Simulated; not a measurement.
AuCN: a run of the program with trial settings.

```yaml
crystal:
  lattice:
    - [3.661579871, 0.0, 0.0]
    - [-1.8307899355, 3.1710211862, 0.0]
    - [0.0, 0.0, 5.113458]
  atoms:
    - { symbol: C, position: [0.0, 0.0, 0.39928] }
    - { symbol: Au, position: [0.0, 0.0, 0.019144] }
    - { symbol: "N", position: [0.0, 0.0, 0.627577] }
basis:
  ecutwfc: 420
kpoints:
  mp_grid: { grid: [6, 6, 4] }
hamiltonian:
  xc: pbe
  hubbard:
    sites: [{ species: Au, l: d, u_eff: 0.78 }]
    projectors: ortho-atomic
scf:
  occupations: { method: gaussian, width: 0.1 }
output:
  forces: false
  stress: true
  eigenvalues: true
```

Command:

```bash
dft run input.yaml --threads 1 --pin off --max-ram 1331MiB --backend cpu --events-out ev --progress --plain --runs-dir out
```

Output, shortened (HF is the Harris–Foulkes energy, dr2 the density residual in eV):

```text
Pseudopotential: C, paw, valence charge 4, recommended cutoff 420 eV (normal)
Pseudopotential: Au, paw, valence charge 19, recommended cutoff 420 eV (normal)
Pseudopotential: N, paw, valence charge 5, recommended cutoff 420 eV (normal)
Crystal: 3 atoms, lattice volume = 59.372 Å³
Basis set: ecut = 420 eV, 1157 PW (Γ)
Bands: 18, of which v1, the nominal top of the filled ones, is band 14 counted from 1 (13 counted from 0)
Symmetry: 12 space group operations
Space group: P6mm (ITA 183), of the structure as read, at distance tolerance 3.9e-5 Å
k-points: 21 of 144 (time reversal used)
Initial density: superposition of atomic densities
SCF iter   1: HF=-13784.660402 eV  Δρ=9.63e-2  dr2=5.82e0
SCF iter   2: HF=-13783.188892 eV  Δρ=3.70e-2  dr2=4.92e-1
SCF iter   3: HF=-13783.041377 eV  Δρ=1.36e-2  dr2=6.12e-2
SCF iter   4: HF=-13783.029673 eV  Δρ=5.05e-3  dr2=1.06e-2
   ...
SCF iter   7: HF=-13783.030015 eV  Δρ=1.07e-4  dr2=1.06e-5
SCF iter   8: HF=-13783.030030 eV  Δρ=2.60e-5  dr2=7.55e-7
SCF iter   9: F=-13783.030030 eV  HF=-13783.030030 eV  Δρ=7.53e-6  dr2=4.23e-8
SCF 1 converged in 9 iterations: F = -13783.030030 eV  dr2 = 4.23e-8
SCF converged after 9 iterations
Free energy (F): -13783.030030 eV
E sigma→0 (E₀):  -13783.030030 eV
Fermi energy:    5.167514 eV
--- Stress (GPa, compression-positive) ---
        0.367273       0.000000       0.000000
       -0.000000       0.367273       0.000000
        0.000000      -0.000000      -2.391767
  P = ⅓ Tr σ = -0.5524 GPa (-5.524 kbar)
```

These settings were drawn at random to show what each does; none of the numbers is a converged property of the crystal. Under a U the state reached may not be the lowest.

Wall times with 3 atoms in the input: PBE single point, 1.9 s; PBE+U single point, 4.4 s. They ran on one thread (processor not recorded). Each time covers all that its run computed. The program was a development build.
